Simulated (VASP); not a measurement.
A run of VASP 6.6.1:

File INCAR:

```
ALGO = Normal
EDIFF = 1E-7
EDIFFG = -0.005
ENCUT = 600
GGA = PE
IBRION = 2
ISIF = 3
ISMEAR = 0
LASPH = T
LCHARG = F
LREAL = F
LWAVE = F
NELM = 100
NSW = 100
PREC = Accurate
SIGMA = 0.02
```

File KPOINTS:

```
k-points
0
Gamma
  6 6 4
```

The input POSCAR:

```
MgS
1.0
    4.0346224068      0.0000000000      0.0000000000
   -2.0173112034      3.4940854990      0.0000000000
    0.0000000000      0.0000000000      6.4322941800
Mg S
2 2
Direct
    0.6666666700      0.3333333300      0.4957548500
    0.3333333300      0.6666666700      0.9957548500
    0.3333333300      0.6666666700      0.3792441500
    0.6666666700      0.3333333300      0.8792441500
```

Potentials or basis: VASP PAW PBE potentials, release 64 (Mg, S).

The run is started by

```bash
$ cat potpaw_PBE.64/Mg/POTCAR potpaw_PBE.64/S/POTCAR > POTCAR
$ mpirun -np 1 vasp_std > vasp.out
```

Hardware: 1 thread of Intel(R) Xeon(R) Platinum 8259CL CPU @ 2.50GHz (Skylake/Cascade Lake), with other jobs on the host.

Q: How long does it take, and how much memory?

A: Run time: 95 s on 1 thread of Intel(R) Xeon(R) Platinum 8259CL CPU @ 2.50GHz (Skylake/Cascade Lake), on a shared host, peak memory 0.24 GiB. Counts: scf iterations 60, k points 21, ion steps 8.
